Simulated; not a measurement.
A plane-wave DFT run (scalar-relativistic PAW potentials unless the input names others): input and command.

```yaml
crystal:
  lattice:
    - [6.023830336, 0.0, 0.0]
    - [0.0, 6.7485212462, 0.0]
    - [0.0, 0.0, 3.2260455558]
  atoms:
    - { symbol: Sb, position: [0.1823306182, 0.3577055249, 0.0] }
    - { symbol: Sb, position: [0.8176693818, 0.6422944751, 0.0] }
    - { symbol: Sb, position: [0.6823306182, 0.1422944751, 0.5] }
    - { symbol: Sb, position: [0.3176693818, 0.8577055249, 0.5] }
    - { symbol: Ru, position: [0.0, 0.0, 0.0] }
    - { symbol: Ru, position: [0.5, 0.5, 0.5] }
basis:
  ecutwfc: 420
  ecutrho_ratio: 1
kpoints:
  mp_grid: { grid: [6, 6, 12] }
hamiltonian:
  xc: pbe
scf:
  occupations: { method: gaussian, width: 0.01 }
  max_iter: 100
output:
  forces: true
  eigenvalues: true
  stress: true
```

```bash
dft run input.yaml --threads 1 --pin off --max-ram 2560MiB --backend cpu --events-out ev --progress --plain --runs-dir out
```

Abridged log:
```
Basis set: ecut = 420 eV, 2589 PW (Γ), exchange–correlation on 64×72×32 points (8 copies of the dense FFT grid, shifted against one another)
Bands: 56, of which v1, the nominal top of the filled ones, is band 46 counted from 1 (45 counted from 0)
Symmetry: 8 space group operations
k-points: 112 of 432
SCF iter   1: F=—  HF=-37697.670146 eV  |F-HF|=—  |Δ(HF+E_count)|=         —  Δρ=4.72e-3  dr2=2.86e-2  ethr=1.77e-3  ⟨swp⟩=6.6  Hψ=23790  notcnv=0  defer=6
SCF iter   2: F=—  HF=-37697.670608 eV  |F-HF|=—  |Δ(HF+E_count)|=   4.62e-4  Δρ=2.74e-3  dr2=1.01e-2  ethr=3.11e-5  ⟨swp⟩=2.2  Hψ=13296  notcnv=0  defer=283
SCF iter   3: F=—  HF=-37697.671892 eV  |F-HF|=—  |Δ(HF+E_count)|=   1.28e-3  Δρ=3.40e-4  dr2=1.77e-4  ethr=1.10e-5  ⟨swp⟩=2.1  Hψ=11988  notcnv=0  defer=171
automatic band count: iteration 3 solves 55 bands in place of 56: the levels show a gap, and the empty bands left out lie too high to hold charge; the band table lists the bands solved (type scf.n_extra_bands for more)
SCF iter   4: F=—  HF=-37697.671893 eV  |F-HF|=—  |Δ(HF+E_count)|=   9.09e-7  Δρ=1.41e-4  dr2=2.93e-5  ethr=1.92e-7  ⟨swp⟩=2.6  Hψ=10659  notcnv=0  defer=171
SCF iter   5: F=—  HF=-37697.671232 eV  |F-HF|=—  |Δ(HF+E_count)|=   6.61e-4  Δρ=6.67e-5  dr2=6.23e-6  ethr=3.19e-8  ⟨swp⟩=2.0  Hψ=11349  notcnv=0  defer=171
SCF iter   6: F=—  HF=-37697.671233 eV  |F-HF|=—  |Δ(HF+E_count)|=   1.17e-6  Δρ=1.39e-5  dr2=3.03e-7  ethr=6.77e-9  ⟨swp⟩=2.0  Hψ=10205  notcnv=0  defer=171
SCF iter   7: F=-37697.671233 eV  HF=-37697.671233 eV  |F-HF|=2.89e-9  |Δ(HF+E_count)|=   1.63e-7  Δρ=3.32e-6  dr2=1.59e-8  ethr=1.09e-10  ⟨swp⟩=9.4  Hψ=26132  notcnv=0
SCF 1 converged in 7 iterations: F = -37697.671233 eV  dr2 = 1.59e-8
SCF converged after 7 iterations
Free energy (F): -37697.671233 eV
Harris-Foulkes:  -37697.671233 eV  (|F-HF|=2.89e-9)
Internal energy: -37697.671233 eV  (E = F + TS)
E sigma→0 (E₀):  -37697.671233 eV
Fermi energy:    13.992279 eV
--- Forces (eV/Å), atoms counted from 1 ---
  atom   1  Sb     0.00437189     0.03977134     0.00000000
  atom   2  Sb    -0.00437189    -0.03977134     0.00000000
  atom   3  Sb     0.00437189    -0.03977134     0.00000000
  atom   4  Sb    -0.00437189     0.03977134     0.00000000
  atom   5  Ru     0.00000000     0.00000000     0.00000000
  atom   6  Ru     0.00000000     0.00000000     0.00000000
--- Stress (GPa, compression-positive) ---
        4.075523       0.000000       0.000000
        0.000000       4.359317       0.000000
        0.000000       0.000000       4.136746
  P = ⅓ Tr σ = 4.1905 GPa (41.905 kbar)
```

Question: Find the fault.

Answer: The fault is a density cutoff too low for products of the waves, which reach up to 4 times the waves' cutoff (basis.ecutrho_ratio: not typed → 1, the first being the value of the sound run). Setting it back cures it. The log, from which this was withheld above, says: «Warning: basis.ecutrho_ratio = 1 (ecutrho = 420 eV) is below the records' recommended 1680 eV» «settings of this run that can trade accuracy for cost: basis.ecutrho_ratio < 4. Do not mix this run's numbers with those of runs without the same settings; the input reference describes each key» The run converged all the same, with an energy at zero smearing 166 meV/atom below the reference's, pressure 4.19 GPa, largest force 0.040 eV/Å, gap on the mesh 0.06 eV, so convergence alone doesn't show that an input is right. A reference run on usual settings, whose relaxation ended at this geometry, converged, and the end of its own relaxation has pressure -0.01 GPa, largest force 0.001 eV/Å, gap on the mesh 0.04 eV.

Time and hardware: of two timed runs behind this (inputs of 6 atoms), the shorter took 80 s of wall time and the longer 4.7 min, on one thread (processor not recorded). Among them: PBE cell relaxation, 4.7 min. The program was a development build.
